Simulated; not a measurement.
The system is CuO.

```
Cu O
1.0
     2.87950    0.00000    0.00000
     0.03907    2.87928    0.00000
     0.01750    0.01724    5.17634
Cu O
2 2
Cartesian
  0.0195 1.4396 0.0000
  1.4485 0.0086 2.5882
  2.8881 0.0177 3.8817
  0.0479 2.8788 1.2947
```

The cell comes from a database or a generator and needn't be the stable form of this composition.

* Program: an electronic-structure code
* Task: relaxation of cell and atoms
* Functional: PBEsol
* Potentials or basis: built-in PAW
* Cutoff: 420 eV (not typed: the program's choice for these potentials)
* k mesh: 9 × 9 × 5
* Occupations: fermi-dirac, width 0.05 eV
* Spin: no spin polarisation

At the start: volume 10.73 Å³/atom.

Problem. How do energy, volume and symmetry change on relaxing?

Solution. It ends after 8 steps and the volume is 10.67 Å³/atom (-0.6 %); space group P4_2/mmc (No. 131, to 0.05 Å).

Step by step:
| step | energy change (eV) | largest force (eV/Å) | volume (Å³) |
| --- | --- | --- | --- |
| 1 | 0.0000 | 0.0129 | 42.92 |
| 2 | -0.0075 | 0.0092 | 42.82 |
| 3 | -0.0106 | 0.0036 | 42.65 |
| 4 | -0.0105 | 0.0025 | 42.66 |
| 5 | -0.0105 | 0.0007 | 42.67 |
| 6 | -0.0097 | 0.0007 | 42.67 |
| 7 | -0.0097 | 0.0001 | 42.67 |
| 8 | -0.0097 | 0.0001 | 42.67 |

Final structure:
```xyz
4
Lattice="2.8953 -0.0158 -0.0038 0.0234 2.8952 -0.0038 0.0107 0.0106 5.0895" Properties=species:S:1:pos:R:3 pbc="T T T"
Cu    0.0117    1.4476   -0.0019
Cu    1.4530   -0.0026    2.5429
O     2.9024   -0.0070    3.8134
O     0.0270    2.8970    1.2686
```

Caveat: the plane-wave basis is chosen anew once the cell has moved, so the energies of steps on either side of that aren't comparable; the pressure holds a Pulay correction of +0.7 GPa for the finite cutoff; the run has no spin polarisation; the PAW data sets come from PBE, with cores solved anew for the run's functional, which leaves a small shift of forces and pressure.

The PBEsol cell relaxation behind this (4 atoms in its input) took 56 s of wall time on 2 threads of Arm Neoverse V1, with a peak memory of 0.48 GiB. Command: `dft run input.yaml --threads 2 --pin off --max-ram 5632MiB --backend cpu --events-out ev --progress --plain --runs-dir out`. The host was shared, and the program was a development build.
